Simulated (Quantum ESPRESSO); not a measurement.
# TaRu (Cmmm) in Quantum ESPRESSO: further runs

Runs on TaRu. Level: PBEsol. Tasks: Wannier functions.

All numbers are computed with Quantum ESPRESSO 7.5; they aren't measurements. Logs are shortened: lines on timing, memory, paths and dates and some standing lists are left out, and cuts for length are marked.

## Step 1: The structure

The structure is orthorhombic, space group Cmmm (No. 65). Conventional cell: a = 3.308 Å, b = 4.683 Å, c = 4.162 Å, α = 90.00°, β = 90.00°, γ = 90.00°. Around Ta (site symmetry mmm) lie 4 Ru at 2.66 Å and 4 Ta at 2.87 Å. Ru (site symmetry mmm) has 4 Ta at 2.66 Å and 4 Ru at 2.87 Å as nearest neighbours.

The cell comes from a database or a generator and needn't be the stable form of this composition.

## Step 2: Wannier functions, PBEsol

pw.in reads:

```
&CONTROL
  calculation = 'scf'
  prefix = 'pwscf'
  outdir = './tmp'
  pseudo_dir = './pseudo'
  tprnfor = .true.
  tstress = .true.
  disk_io = 'low'
/
&SYSTEM
  ibrav = 0
  celldm(1) = 8
  nat = 2
  ntyp = 2
  ecutwfc = 56
  ecutrho = 448
  nbnd = 22
  occupations = 'smearing'
  smearing = 'fd'
  degauss = 0.00367493
/
&ELECTRONS
  conv_thr = 4d-10
  electron_maxstep = 120
  mixing_beta = 0.5
/
ATOMIC_SPECIES
Ta   180.9479 ta_pbesol_v1.uspp.F.UPF
Ru   101.0700 ru_pbesol_v1.2.uspp.F.UPF
CELL_PARAMETERS alat
  0.3907296945898  -0.5531259074829   0.0000000000000
  0.3907296945898   0.5531259074829   0.0000000000000
  0.0000000000000   0.0000000000000   0.9832299356054
ATOMIC_POSITIONS crystal
Ta     0.5000000000    0.5000000000    0.5000000000
Ru     0.0000000000    0.0000000000    0.0000000000
K_POINTS automatic
8 8 6 0 0 0
```

nscf.in reads:

```
&CONTROL
  calculation = 'nscf'
  prefix = 'pwscf'
  outdir = './tmp'
  pseudo_dir = './pseudo'
  disk_io = 'low'
/
&SYSTEM
  ibrav = 0
  celldm(1) = 8
  nat = 2
  ntyp = 2
  ecutwfc = 56
  ecutrho = 448
  nbnd = 37
  occupations = 'smearing'
  smearing = 'fd'
  degauss = 0.00367493
  nosym = .true.
  noinv = .true.
/
&ELECTRONS
  conv_thr = 1d-09
  electron_maxstep = 120
  mixing_beta = 0.5
  diago_full_acc = .true.
  startingwfc = 'random'
/
ATOMIC_SPECIES
Ta   180.9479 ta_pbesol_v1.uspp.F.UPF
Ru   101.0700 ru_pbesol_v1.2.uspp.F.UPF
CELL_PARAMETERS alat
  0.3907296945898  -0.5531259074829   0.0000000000000
  0.3907296945898   0.5531259074829   0.0000000000000
  0.0000000000000   0.0000000000000   0.9832299356054
ATOMIC_POSITIONS crystal
Ta     0.5000000000    0.5000000000    0.5000000000
Ru     0.0000000000    0.0000000000    0.0000000000
K_POINTS crystal
144
  0.00000000   0.00000000   0.00000000 6.94444444e-03
  0.00000000   0.00000000   0.25000000 6.94444444e-03
  0.00000000   0.00000000   0.50000000 6.94444444e-03
  0.00000000   0.00000000   0.75000000 6.94444444e-03
  0.00000000   0.16666667   0.00000000 6.94444444e-03
  0.00000000   0.16666667   0.25000000 6.94444444e-03
[... 136 lines left out ...]
  0.83333333   0.83333333   0.50000000 6.94444444e-03
  0.83333333   0.83333333   0.75000000 6.94444444e-03
```

pw2wan.in reads:

```
&INPUTPP
  prefix = 'pwscf'
  outdir = './tmp'
  seedname = 'w'
  write_mmn = .true.
  write_amn = .true.
/
```

bands.in reads:

```
&CONTROL
  calculation = 'bands'
  prefix = 'pwscf'
  outdir = './tmp'
  pseudo_dir = './pseudo'
  disk_io = 'low'
/
&SYSTEM
  ibrav = 0
  celldm(1) = 8
  nat = 2
  ntyp = 2
  ecutwfc = 56
  ecutrho = 448
  nbnd = 37
  occupations = 'smearing'
  smearing = 'fd'
  degauss = 0.00367493
/
&ELECTRONS
  conv_thr = 1d-08
  electron_maxstep = 120
  mixing_beta = 0.5
  diago_full_acc = .true.
  startingwfc = 'random'
/
ATOMIC_SPECIES
Ta   180.9479 ta_pbesol_v1.uspp.F.UPF
Ru   101.0700 ru_pbesol_v1.2.uspp.F.UPF
CELL_PARAMETERS alat
  0.3907296945898  -0.5531259074829   0.0000000000000
  0.3907296945898   0.5531259074829   0.0000000000000
  0.0000000000000   0.0000000000000   0.9832299356054
ATOMIC_POSITIONS crystal
Ta     0.5000000000    0.5000000000    0.5000000000
Ru     0.0000000000    0.0000000000    0.0000000000
K_POINTS crystal
72
  0.00000000   0.00000000   0.00000000 1
  0.04163900   0.04163900   0.00000000 1
  0.08327800   0.08327800   0.00000000 1
  0.12491700   0.12491700   0.00000000 1
  0.16655600   0.16655600   0.00000000 1
  0.20819500   0.20819500   0.00000000 1
[... 64 lines left out ...]
 -0.43750000   0.43750000   0.50000000 1
 -0.50000000   0.50000000   0.50000000 1
```

w.win reads:

```
num_wann = 18
num_bands = 29
guiding_centres = true
dis_froz_max = 22.48
dis_num_iter = 600
dis_mix_ratio = 0.5
dis_conv_tol = 1.0d-9
num_iter = 1200
conv_tol = 1.0d-8
conv_window = 4
num_print_cycles = 200
fermi_energy = 20.4812
bands_plot = true
write_hr = true
mp_grid = 6 6 4
exclude_bands = 1-8
begin projections
Ta: s;p;d
Ru: s;p;d
end projections
begin unit_cell_cart
ang
  1.6541220000  -2.3416130000   0.0000000000
  1.6541220000   2.3416130000   0.0000000000
  0.0000000000   0.0000000000   4.1624230000
end unit_cell_cart
begin atoms_frac
Ta   0.5000000000   0.5000000000   0.5000000000
Ru   0.0000000000   0.0000000000   0.0000000000
end atoms_frac
begin kpoint_path
G   0.0000000000   0.0000000000   0.0000000000  X   0.3747512320   0.3747512320   0.0000000000
X   0.3747512320   0.3747512320   0.0000000000  S   0.0000000000   0.5000000000   0.0000000000
S   0.0000000000   0.5000000000   0.0000000000  R   0.0000000000   0.5000000000   0.5000000000
R   0.0000000000   0.5000000000   0.5000000000  A   0.3747512320   0.3747512320   0.5000000000
A   0.3747512320   0.3747512320   0.5000000000  Z   0.0000000000   0.0000000000   0.5000000000
Z   0.0000000000   0.0000000000   0.5000000000  G   0.0000000000   0.0000000000   0.0000000000
G   0.0000000000   0.0000000000   0.0000000000  Y  -0.5000000000   0.5000000000   0.0000000000
Y  -0.5000000000   0.5000000000   0.0000000000  X1  -0.3747512320   0.6252487680   0.0000000000
X1  -0.3747512320   0.6252487680   0.0000000000  A1  -0.3747512320   0.6252487680   0.5000000000
A1  -0.3747512320   0.6252487680   0.5000000000  T  -0.5000000000   0.5000000000   0.5000000000
T  -0.5000000000   0.5000000000   0.5000000000  Y  -0.5000000000   0.5000000000   0.0000000000
Z   0.0000000000   0.0000000000   0.5000000000  T  -0.5000000000   0.5000000000   0.5000000000
end kpoint_path
bands_num_points = 9
begin kpoints
  0.00000000   0.00000000   0.00000000
  0.00000000   0.00000000   0.25000000
  0.00000000   0.00000000   0.50000000
  0.00000000   0.00000000   0.75000000
  0.00000000   0.16666667   0.00000000
  0.00000000   0.16666667   0.25000000
[... 136 lines left out ...]
  0.83333333   0.83333333   0.50000000
  0.83333333   0.83333333   0.75000000
end kpoints
```

Potentials or basis: GBRV 1.5 PBEsol.

Run with:

```sh
$ OMP_NUM_THREADS=1 pw.x -in pw.in > pw.out
$ OMP_NUM_THREADS=1 pw.x -in nscf.in > nscf.out
$ wannier90.x -pp w
$ OMP_NUM_THREADS=1 pw2wannier90.x -in pw2wan.in > pw2wan.out
$ wannier90.x w
$ OMP_NUM_THREADS=1 pw.x -in bands.in > bands.out
```

pw.out:

```text
This program is part of the open-source Quantum ESPRESSO suite
     for quantum simulation of materials; please cite
[... 9 lines left out ...]
     --------------------
     sticks:   dense  smooth     PW     G-vecs:    dense   smooth      PW
     Sum         981     487    165                34769    12295    2329

     Using Slab Decomposition

     bravais-lattice index     =            0
     lattice parameter (alat)  =       8.0000  a.u.
     unit-cell volume          =     217.5983 (a.u.)^3
     number of atoms/cell      =            2
     number of atomic types    =            2
     number of electrons       =        29.00
     number of Kohn-Sham states=           22
     kinetic-energy cutoff     =      56.0000  Ry
     charge density cutoff     =     448.0000  Ry
     scf convergence threshold =      4.0E-10
     mixing beta               =       0.5000
     number of iterations used =            8  plain     mixing
     Exchange-correlation= SLA  PW   PSX  PSC
                           (   1   4  10   8   0   0   0)

     celldm(1)=   8.000000  celldm(2)=   0.000000  celldm(3)=   0.000000
     celldm(4)=   0.000000  celldm(5)=   0.000000  celldm(6)=   0.000000

     crystal axes: (cart. coord. in units of alat)
               a(1) = (   0.390730  -0.553126   0.000000 )
               a(2) = (   0.390730   0.553126   0.000000 )
               a(3) = (   0.000000   0.000000   0.983230 )

     reciprocal axes: (cart. coord. in units 2 pi/alat)
               b(1) = (  1.279657 -0.903953  0.000000 )
               b(2) = (  1.279657  0.903953 -0.000000 )
               b(3) = ( -0.000000  0.000000  1.017056 )

     PseudoPot. # 1 for Ta read from file:
     ta_pbesol_v1.uspp.F.UPF
     Pseudo is Ultrasoft + core correction, Zval = 13.0
     Generated by new atomic code, or converted to UPF format
     Using radial grid of  921 points,  7 beta functions with:
                l(1) =   0
                l(2) =   0
                l(3) =   1
                l(4) =   1
                l(5) =   2
                l(6) =   2
                l(7) =   3
     Q(r) pseudized with  6 coefficients,  rinner =    1.300   1.300   1.300
                                                       1.300   1.300   1.300
                                                       1.300

     PseudoPot. # 2 for Ru read from file:
     ru_pbesol_v1.2.uspp.F.UPF
     Pseudo is Ultrasoft + core correction, Zval = 16.0
     Generated by new atomic code, or converted to UPF format
     Using radial grid of  967 points,  6 beta functions with:
                l(1) =   0
                l(2) =   0
                l(3) =   1
                l(4) =   1
                l(5) =   2
                l(6) =   2
     Q(r) pseudized with  8 coefficients,  rinner =    1.300   1.300   1.300
                                                       1.300   1.300

     atomic species   valence    mass     pseudopotential
     Ta               13.00   180.94790     Ta( 1.00)
     Ru               16.00   101.07000     Ru( 1.00)

      8 Sym. Ops., with inversion, found

   Cartesian axes

     site n.     atom                  positions (alat units)
         1        Ta     tau(   1) = (   0.3907297   0.0000000   0.4916150  )
         2        Ru     tau(   2) = (   0.0000000   0.0000000   0.0000000  )

     number of k points=    84  Fermi-Dirac smearing, width (Ry)=  0.0037
                       cart. coord. in units 2pi/alat
        k(    1) = (   0.0000000   0.0000000   0.0000000), wk =   0.0052083
        k(    2) = (   0.0000000   0.0000000   0.1695093), wk =   0.0104167
        k(    3) = (   0.0000000   0.0000000   0.3390187), wk =   0.0104167
        k(    4) = (   0.0000000   0.0000000  -0.5085280), wk =   0.0052083
        k(    5) = (   0.1599571   0.1129942   0.0000000), wk =   0.0208333
        k(    6) = (   0.1599571   0.1129942   0.1695093), wk =   0.0416667
[... 76 lines left out ...]
        k(   83) = (  -1.2796570   0.0000000   0.3390187), wk =   0.0104167
        k(   84) = (  -1.2796570   0.0000000  -0.5085280), wk =   0.0052083

     Dense  grid:    34769 G-vectors     FFT dimensions: (  40,  40,  54)

     Smooth grid:    12295 G-vectors     FFT dimensions: (  25,  25,  40)

     Initial potential from superposition of free atoms

     starting charge      27.9990, renormalised to      29.0000

     negative rho (up, down):  1.700E-01 0.000E+00
     Starting wfcs are   26 randomized atomic wfcs

     Self-consistent Calculation

     iteration #  1     ecut=    56.00 Ry     beta= 0.50
     Davidson diagonalization with overlap
     ethr =  1.00E-02,  avg # of iterations =  3.2

     negative rho (up, down):  1.699E-01 0.000E+00
[... 85 lines left out ...]
     iteration # 11     ecut=    56.00 Ry     beta= 0.50
     Davidson diagonalization with overlap
     ethr =  3.53E-12,  avg # of iterations =  2.5

     negative rho (up, down):  1.715E-01 0.000E+00

     End of self-consistent calculation

          k = 0.0000 0.0000 0.0000 (  1567 PWs)   bands (ev):

   -52.1346 -47.4292 -22.2493 -22.0512 -21.8779 -13.9729 -13.5421 -13.3968
    12.2573  15.0330  16.8396  17.8209  18.8784  20.1522  20.1818  21.4703
    22.9350  24.0236  24.1996  26.5066  31.5932  33.0823
[... 273 lines left out ...]
   -52.1260 -47.4172 -22.2182 -22.0706 -21.9331 -14.0095 -13.6167 -13.5470
    14.0872  15.8162  17.7026  18.4433  18.5895  18.9173  19.9074  20.2277
    21.7166  22.8022  23.6087  24.4531  34.0056  36.4642

          k = 0.0000-0.2260-0.5085 (  1546 PWs)   bands (ev):

   -52.1256 -47.4179 -22.2114 -22.0694 -21.9331 -14.0284 -13.6215 -13.5466
    14.8534  15.6661  17.8616  18.4162  19.0474  19.1816  19.2017  20.1401
    21.1019  22.5891  22.7497  24.2631  35.5925  35.7369

          k = 0.6398 0.0000 0.0000 (  1553 PWs)   bands (ev):
[... 109 lines left out ...]
   -52.1078 -47.3828 -22.1961 -22.1255 -22.0646 -13.9491 -13.8987 -13.7606
    15.4183  16.5420  17.1226  18.1104  18.1200  18.9355  19.9924  21.5777
    22.0837  23.1786  23.2571  25.2821  34.7029  34.8862

          k = 0.0000-0.4520-0.5085 (  1538 PWs)   bands (ev):

   -52.1075 -47.3834 -22.1908 -22.1242 -22.0646 -13.9646 -13.8988 -13.7658
    15.9832  16.5562  17.6113  18.1946  18.7774  18.8985  18.9205  21.3964
    22.0450  22.0958  23.1023  24.9367  34.5477  35.5764

          k = 0.9597-0.0000 0.0000 (  1532 PWs)   bands (ev):
[... 13 lines left out ...]
   -52.0876 -47.3446 -22.2199 -22.1905 -22.1756 -14.2269 -13.9885 -13.8677
    16.3834  16.4917  16.7825  17.7792  17.9106  19.2093  21.5509  21.7654
    23.8600  23.8771  27.8605  29.0553  29.7644  30.2618

          k = 0.9597-0.0000-0.5085 (  1554 PWs)   bands (ev):

   -52.0875 -47.3448 -22.2209 -22.1899 -22.1777 -14.2285 -13.9829 -13.8705
    16.9346  17.1275  17.2034  17.2996  17.6706  18.1192  21.4249  21.8410
    23.7159  23.9047  28.4244  28.7268  30.2860  30.8348

          k =-0.1600-0.7910 0.0000 (  1533 PWs)   bands (ev):
[... 37 lines left out ...]
   -52.0897 -47.3483 -22.1937 -22.1799 -22.1734 -14.2355 -13.9006 -13.8892
    16.1261  16.3201  16.4539  17.7493  18.0961  20.1606  20.4869  22.4689
    22.7042  24.4438  24.9962  26.2385  31.5544  33.4689

          k = 0.0000-0.6780-0.5085 (  1542 PWs)   bands (ev):

   -52.0894 -47.3488 -22.1932 -22.1785 -22.1694 -14.2368 -13.9061 -13.9028
    16.6590  16.6728  17.2279  17.3414  18.5201  19.2615  20.1510  21.6368
    22.1559  24.6814  24.9281  25.8787  32.0584  33.8846

          k =-1.2797 0.0000 0.0000 (  1502 PWs)   bands (ev):

   -52.0829 -47.3326 -22.2487 -22.2068 -22.1747 -14.3638 -13.9402 -13.8259
    14.9802  15.1278  15.3979  16.3886  20.9940  21.5789  22.3726  23.5597
    24.5092  25.7477  27.0400  28.0078  29.1822  30.0555

          k =-1.2797 0.0000 0.1695 (  1530 PWs)   bands (ev):

   -52.0827 -47.3331 -22.2480 -22.2053 -22.1711 -14.3662 -13.9460 -13.8389
    15.3110  15.3719  15.5979  16.7114  20.0087  21.5909  21.7146  24.0380
    24.1014  24.6609  27.0111  29.1898  29.1921  29.6053

          k =-1.2797 0.0000 0.3390 (  1534 PWs)   bands (ev):

   -52.0821 -47.3339 -22.2464 -22.2023 -22.1638 -14.3708 -13.9574 -13.8648
    15.9760  16.1639  16.1792  17.6028  18.5471  20.2954  21.6150  21.9085
    22.9088  26.3458  26.9531  28.2843  29.0827  30.8147

          k =-1.2797 0.0000-0.5085 (  1544 PWs)   bands (ev):

   -52.0819 -47.3344 -22.2456 -22.2008 -22.1602 -14.3732 -13.9632 -13.8777
    16.3768  16.8251  16.8642  17.5441  18.4173  19.3876  20.6332  21.6273
    22.2136  26.9240  27.2849  28.0081  28.8397  30.7847

     the Fermi energy is    20.4812 ev

!    total energy              =    -336.01590605 Ry
     estimated scf accuracy    <          3.9E-10 Ry
     smearing contrib. (-TS)   =      -0.00145143 Ry
     internal energy E=F+TS    =    -336.01445462 Ry

     The total energy is F=E-TS. E is the sum of the following terms:
     one-electron contribution =     -60.01534258 Ry
     hartree contribution      =      47.16693453 Ry
     xc contribution           =     -67.76019707 Ry
     ewald contribution        =    -255.40584950 Ry

     convergence has been achieved in  11 iterations

     negative rho (up, down):  1.715E-01 0.000E+00

     Forces acting on atoms (cartesian axes, Ry/au):

     atom    1 type  1   force =     0.00000000    0.00000000    0.00000000
     atom    2 type  2   force =     0.00000000    0.00000000    0.00000000

     Total force =     0.000000     Total SCF correction =     0.000000

     Computing stress (Cartesian axis) and pressure

     negative rho (up, down):  1.715E-01 0.000E+00
          total   stress  (Ry/bohr**3)                   (kbar)     P=      -89.80
  -0.00056152  -0.00000000   0.00000000          -82.60       -0.00        0.00
  -0.00000000  -0.00064917   0.00000000           -0.00      -95.50        0.00
   0.00000000   0.00000000  -0.00062068            0.00        0.00      -91.31

=------------------------------------------------------------------------------=
   JOB DONE.
=------------------------------------------------------------------------------=
```

Run time: 5 min. Hardware: 1 thread of Arm Neoverse V2, shared host; peak memory 0.29 GiB.

Results:

| Item | Value |
| --- | --- |
| Free energy | -4571.7293 eV |
| Pressure | -9.0 GPa |
| Band gap on the k mesh | none (metal or under the smearing width) |
| Total Wannier spread | 22.39 Å² over 18 functions |
| RMS miss of the Wannier bands | 0.013 eV |

Stress tensor (GPa, compression positive):
```
-8.26  0.00  0.00
 0.00 -9.55  0.00
 0.00  0.00 -9.13
```

Levels at the corners of the path, in eV from the Fermi level:
```csv
point,band 12,band 13,band 14,band 15,band 16,band 17
Γ,-2.66,-1.60,-0.33,-0.30,0.99,2.45
X,-3.71,-1.54,1.26,1.56,2.45,2.97
S,-2.63,-1.87,-1.52,-0.74,0.01,2.85
R,-3.05,-0.29,0.59,0.87,1.22,2.33
A,-3.18,-2.81,-2.36,0.94,1.36,3.24
Z,-1.88,-1.32,-1.02,-0.72,-0.49,0.06
Γ,-2.66,-1.60,-0.33,-0.30,0.99,2.45
Y,-4.09,0.51,1.10,1.89,3.08,4.03
X1,-3.71,-1.54,1.26,1.56,2.45,2.97
A1,-3.18,-2.81,-2.36,0.94,1.36,3.24
T,-2.94,-2.06,-1.09,0.15,1.15,1.73
Y,-4.09,0.51,1.10,1.89,3.08,4.03
Z,-1.88,-1.32,-1.02,-0.72,-0.49,0.06
T,-2.94,-2.06,-1.09,0.15,1.15,1.73
```

Wannier functions:
```tsv
function	nearest atom	distance (Å)	spread (Å²)	on-site energy from the reference level (eV)
1	1 Ta	0.92	1.45	7.78
2	1 Ta	0.92	1.45	7.78
3	1 Ta	0.92	1.44	7.76
4	1 Ta	0.92	1.45	7.78
5	1 Ta	0.00	1.05	3.64
6	1 Ta	0.00	1.04	3.76
7	1 Ta	0.92	1.45	7.78
8	1 Ta	0.92	1.44	7.76
9	1 Ta	0.00	1.07	3.22
10	2 Ru	0.79	1.25	6.37
11	2 Ru	0.72	1.43	7.07
12	2 Ru	0.79	1.25	6.37
13	2 Ru	0.72	1.43	7.07
14	2 Ru	0.72	1.43	7.07
15	2 Ru	0.00	0.76	-0.21
16	2 Ru	0.00	0.77	-0.19
17	2 Ru	0.72	1.43	7.07
18	2 Ru	0.00	0.81	-0.57
```

Parts of the spread (Å²): invariant 18.28, diagonal 0.003, off-diagonal 4.10, total 22.39. Against the direct bands the interpolation misses by 13 meV (root mean square) and 92 meV at most, for states up to 1 eV over the reference level.

Caveat: spin-orbit coupling is left out, which moves the levels of the heavy elements.

(Continued in part 2 of 3.)
